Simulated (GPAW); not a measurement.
# InAu3 (Pm) in GPAW: notebook

The runs below take InAu3 through single point, with PBEsol.

Program: GPAW 26.7.0. These are calculated values, not measurements. Logs are shortened: lines on timing, memory, paths and dates and some standing lists are left out, and cuts for length are marked. The log counts tension as positive stress, the text compression.

### Step 1. The crystal as given

It takes space group Pm (No. 6, monoclinic). Conventional cell: a = 3.106 Å, b = 9.058 Å, c = 3.161 Å, α = 90.00°, β = 118.27°, γ = 90.00°. Around Au (site symmetry 1) lie 3 In at 2.88 to 2.92 Å and 9 Au at 2.90 to 3.22 Å. Au (site symmetry m) has 12 Au at 2.90 to 3.22 Å as nearest neighbours. Around In (site symmetry m) lie 6 Au at 2.88 to 2.92 Å and 6 In at 3.11 to 3.22 Å.

The cell comes from a database or a generator and needn't be the stable form of this composition.

### Step 2. Single point, PBEsol, 19.58 Å³/atom

Contents of run.py:

```python
from ase import Atoms
from ase.dft.bandgap import bandgap
from ase.io import write
from ase.units import GPa
from gpaw import GPAW, PW, setup_paths

setup_paths.insert(0, '.')

atoms = Atoms(['Au', 'Au', 'Au', 'In'],
              cell=[[3.1605898, -0.063211796, 0.0],
                    [-1.6350379212, 2.7687569557, 0.0],
                    [0.0, 0.0, 9.057575]],
              scaled_positions=[[0.3333333333, 0.6666666667, 0.751605],
                                [0.3333333333, 0.6666666667, 0.248395],
                                [0.6666666667, 0.3333333333, 0.5],
                                [0.6666666667, 0.3333333333, 0.0]],
              pbc=True)

calc = GPAW(mode=PW(600),
            xc='PBEsol',
            kpts={'size': (7, 7, 2), 'gamma': True},
            occupations={'name': 'fermi-dirac', 'width': 0.05},
            nbands=42,
            convergence={'density': 1e-05, 'energy': 1e-05},
            maxiter=150,
            txt='gpaw.txt')
atoms.calc = calc
energy = atoms.get_potential_energy()
forces = atoms.get_forces()
stress = atoms.get_stress()
calc.write('gs.gpw')
write('result.traj', atoms)
print(f'Energy: {energy:.6f} eV')
print('Forces (eV/A):')
print(forces.round(4))
print('Stress (GPa):', (stress / GPa).round(3))
print('Fermi level:', round(calc.get_fermi_level(), 4), 'eV')
print(f'Gap: {bandgap(calc)[0]:.4f} eV, direct: {bandgap(calc, direct=True)[0]:.4f} eV')
```

Potentials or basis: PAW data sets generated in the run's folder for this functional, pw.

On the command line:

```sh
$ gpaw-setup -f PBEsol Au In
$ OMP_NUM_THREADS=1 python run.py
```

gpaw.txt:

```text
__  _  _
 | _ |_)|_||  |
 |__||  | ||/\| - 26.7.0

Input parameters:
  mode=PW(ecut=600.0),
  convergence={'density': 1e-05, 'energy': 1e-05},
  kpts=MonkhorstPack(size=(7, 7, 2), gamma=True),
  maxiter=150,
  nbands=42,
  occupations=Occupations(name='fermi-dirac', width=0.05),
  xc=XC(name='PBEsol')

Diagonalizing LCAO Hamiltonian
Converting LCAO to pw mode

        Au

           Au

        Au

           In

Atoms  # Å, Bohr magnetons
|   | symbol |         x |        y |        z |    initial magnetic moments |
|---|--------|-----------|----------|----------|-----------------------------|
| 0 |     Au | -0.036495 | 1.824767 | 6.807719 | ( 0.0000,  0.0000,  0.0000) |
| 1 |     Au | -0.036495 | 1.824767 | 2.249856 | ( 0.0000,  0.0000,  0.0000) |
| 2 |     Au |  1.562047 | 0.880778 | 4.528787 | ( 0.0000,  0.0000,  0.0000) |
| 3 |     In |  1.562047 | 0.880778 | 0.000000 | ( 0.0000,  0.0000,  0.0000) |

Unit cell  # Å
| periodic |         x |         y |        z |  lengths |     angles |
|----------|-----------|-----------|----------|----------|------------|
|      yes |  3.160590 | -0.063212 | 0.000000 | 3.161222 |  90.000000 |
|      yes | -1.635038 |  2.768757 | 0.000000 | 3.215488 |  90.000000 |
|      yes |  0.000000 |  0.000000 | 9.057575 | 9.057575 | 121.708948 |

Number of symmetries: 2
Symmetry operations  # r_c * U_cc + t_c -> r_c
|   | kind |            matrix            |
|---|------|------------------------------|
| 0 |  E   |  1, 0, 0,  0, 1, 0,  0, 0, 1 |
| 1 |  σ   |  1, 0, 0,  0, 1, 0,  0, 0,-1 |

BZ-sampling:
  Number of BZ points: 98
  Number of IBZ points: 50

  Monkhorst-Pack size: [7, 7, 2]
  Monkhorst-Pack shift: [0.0, 0.0, 0.25]

K-points  # in reciprocal-cell coordinates
|     |                                coordinates |     weight |
|-----|--------------------------------------------|------------|
|   0 | (  0.00000000,   0.00000000,   0.00000000) | 0.01020408 |
|   1 | (  0.00000000,   0.00000000,   0.50000000) | 0.01020408 |
|   2 | (  0.00000000,   0.14285714,   0.00000000) | 0.02040816 |
|   3 | (  0.00000000,   0.14285714,   0.50000000) | 0.02040816 |
|   4 | (  0.00000000,   0.28571429,   0.00000000) | 0.02040816 |
|   5 | (  0.00000000,   0.28571429,   0.50000000) | 0.02040816 |
|   6 | (  0.00000000,   0.42857143,   0.00000000) | 0.02040816 |
|   7 | (  0.00000000,   0.42857143,   0.50000000) | 0.02040816 |
|   8 | (  0.14285714,  -0.42857143,   0.00000000) | 0.02040816 |
|   9 | (  0.14285714,  -0.42857143,   0.50000000) | 0.02040816 |
| ... |                                            |            |
|  49 | (  0.42857143,   0.42857143,   0.50000000) | 0.02040816 |

Plane wave coefficients: 2634
Cutoff: 600.0 eV

Spin-components: 1 (collinear spins)
Bands:           42
Projectors:      24
Spin-degeneracy: 2
Datatype:        complex128

Parallelization:
  kpt:    1
  domain: 1
  band:   1

Density:
  Valence electrons: 46.0
  Components: 1
  Grid points: [18 20 54]
  Charge: 0.0  # |e|

Potential:
  Grid points: [18 20 54]

species:
  Au:
    name:    Gold
    Z:       79.0
    valence: 11
    core:    68
    charge:  0.0  # [|e|]
    compensation charges:
      type: gauss
      rc: 0.42  # [Å]
      lmax: 2
    cutoffs:
      filter: 2.33  # [Å]
      core: 2.81  # [Å]
    projectors
    | kind |    occ | energy [eV] | rcut [Å] |
    |------|--------|-------------|----------|
    |   6s |  1.000 |      -5.766 |    1.323 |
    |   6p |  0.000 |      -0.708 |    1.323 |
    |   5d | 10.000 |      -6.915 |    1.323 |
    |    s |        |      21.446 |    1.323 |
    |    p |        |      26.504 |    1.323 |
    |    d |        |      20.296 |    1.323 |

    Using partial waves for Au as LCAO basis

  In:
    name:    Indium
    Z:       49.0
    valence: 13
    core:    36
    charge:  0.0  # [|e|]
    compensation charges:
      type: gauss
      rc: 0.36  # [Å]
      lmax: 2
    cutoffs:
      filter: 2.09  # [Å]
      core: 2.48  # [Å]
    projectors
    | kind |    occ | energy [eV] | rcut [Å] |
    |------|--------|-------------|----------|
    |   5s |  2.000 |      -8.248 |    1.185 |
    |   5p |  1.000 |      -2.521 |    1.244 |
    |   4d | 10.000 |     -18.596 |    1.148 |
    |    s |        |      18.964 |    1.185 |
    |    p |        |      24.691 |    1.244 |
    |    d |        |       8.615 |    1.148 |

    Using partial waves for In as LCAO basis

Reference energy: -1709269.576390  # eV

eigensolver:
  PPCG
  Converge bands: occupied
  niter=2

density mixing:
  MSR1-Mixer
  Pratt-step length: 0.05
  Maximum mixing coefficient: 0.75
  Old densities: 10
  SVD Regularization: 0.005
  Good broyden scale: 1.0
  Trust region scale: 1.0
  Backstep threshold: 4.0
  History deletion threshold: 6.0
  Fourier metric: weight=20.0, sigma=0.015

occupation numbers:
  Fermi-Dirac:
    width: 0.0500  # eV

poisson solver:
  ecut: 4800.0  # eV

xc functional:
  name: PBEsol with 2 nearest neighbor stencil

convergence criteria:
- Maximum integral of absolute [dens]ity change: 1e-05 electrons / valence electron
- Maximum [total energy] change in last 3 cyles: 1e-05 eV / valence electron
- Maximum integral of absolute [eigenst]ate change: 4e-08 eV^2 / valence electron
maximum number of iterations: 150

SCF iterations
|iter     | |      energy | eigst |  dens |
|---------|-|-------------|-------|-------|
|iter:   1| |  -15.883622 | +0.06 |       |
|iter:   2| |  -15.626429 | -1.95 | -1.13 |
|iter:   3| |  -15.318655 | -1.47 | -1.17 |
|iter:   4| |  -15.102857 | -1.56 | -1.50 |
|iter:   5| |  -14.673829 | -2.29 | -1.60 |
|iter:   6| |  -14.667748 | -4.04 | -2.12 |
|iter:   7| |  -14.665542 | -4.07 | -2.32 |
|iter:   8| |  -14.665294 | -4.99 | -3.04 |
|iter:   9| |  -14.665294c| -6.22 | -3.71 |
|iter:  10| |  -14.665295c| -7.55c| -4.32 |
|iter:  11| |  -14.665295c| -8.31c| -5.04c|

Converged in 11 steps
Energy contributions relative to reference atoms: (reference = -1709269.576390)

Energy contributions:
  Kinetic:         -32.233498
  Coulomb:          26.954409
  Zero:              0.534094
  External:          0.000000
  Xc:               -9.915858
  Entropy:          -0.008884
  Spinorbit:         0.000000
  ----------------------------
  Free energy:     -14.669737
  Extrapolated:    -14.665295

dipole moment: (-0.088480, 0.043745, -30.561698)  # |e|*Ang

Fermi level: 8.578
Eigenvalues  # (at kpt = [0.000, 0.000, 0.000])
| band index |      eig [eV] | occ [0-2] |
|------------|---------------|-----------|
|          0 |        -6.380 |     2.000 |
|        ... |               |           |
|         16 |         4.663 |     2.000 |
|         17 |         4.746 |     2.000 |
|         18 |         4.839 |     2.000 |
|         19 |         5.420 |     2.000 |
|         20 |         5.558 |     2.000 |
|         21 |         6.054 |     2.000 |
[... 8 lines left out ...]
|         30 |        21.600 |     0.000 |
|         31 |        21.727 |     0.000 |
|        ... |               |           |
|         41 |        27.018 |     0.000 |

No gap
No difference between direct/indirect transitions

Forces  # eV/Ang
|        x |        y |        z |
|----------|----------|----------|
|  0.04421 | -0.00073 | -0.21091 |  # Au   0
|  0.04421 | -0.00073 |  0.21091 |  # Au   1
| -0.06604 |  0.00044 |  0.00000 |  # Au   2
| -0.02246 |  0.00101 |  0.00000 |  # In   3

Stress tensor  # eV/Ang^3
|        x |        y |        z |
|----------|----------|----------|
| 0.030217 | 0.002105 | 0.000000 |
| 0.002105 | 0.028614 | 0.000000 |
| 0.000000 | 0.000000 | 0.043844 |

# Writing to gs.gpw (mode='')
```

Wall time 65 s (1 thread of Intel Xeon 6975P-C (Granite Rapids), shared host); peak memory 0.27 GiB.

Results:

```
Free energy            : -14.6697 eV
Pressure               : -5.5 GPa
Largest force          : 0.215 eV/Å
Band gap on the k mesh : none (metal or under the smearing width)
```

Caveat: with these Cu and Au data sets, volumes or pressures lay over 1.5 % or 2 GPa off other programs in two to four cells of ten; the density grid can change from cell to cell, which puts small steps into energies and stress.

### Step 3. Single point, PBEsol, 19.59 Å³/atom

run.py, as its differences from that of step 2:

```diff
@@ -9,4 +9,4 @@
 atoms = Atoms(['Au', 'Au', 'Au', 'In'],
-              cell=[[3.1605898, -0.063211796, 0.0],
-                    [-1.6350379212, 2.7687569557, 0.0],
+              cell=[[3.1605898, -0.031605898, 0.0],
+                    [-1.6076664106, 2.7529540067, 0.0],
                     [0.0, 0.0, 9.057575]],
```

Potentials or basis: PAW data sets generated in the run's folder for this functional, pw.

On the command line:

```sh
$ gpaw-setup -f PBEsol Au In
$ OMP_NUM_THREADS=1 python run.py
```

Wall time 60 s (1 thread of Intel Xeon 6975P-C (Granite Rapids), shared host); peak memory 0.28 GiB.

The run converged. Its results:

```
Free energy            : -14.6665 eV
Pressure               : -5.6 GPa
Largest force          : 0.218 eV/Å
Band gap on the k mesh : none (metal or under the smearing width)
```

Caveat: with these Cu and Au data sets, volumes or pressures lay over 1.5 % or 2 GPa off other programs in two to four cells of ten; the density grid can change from cell to cell, which puts small steps into energies and stress.
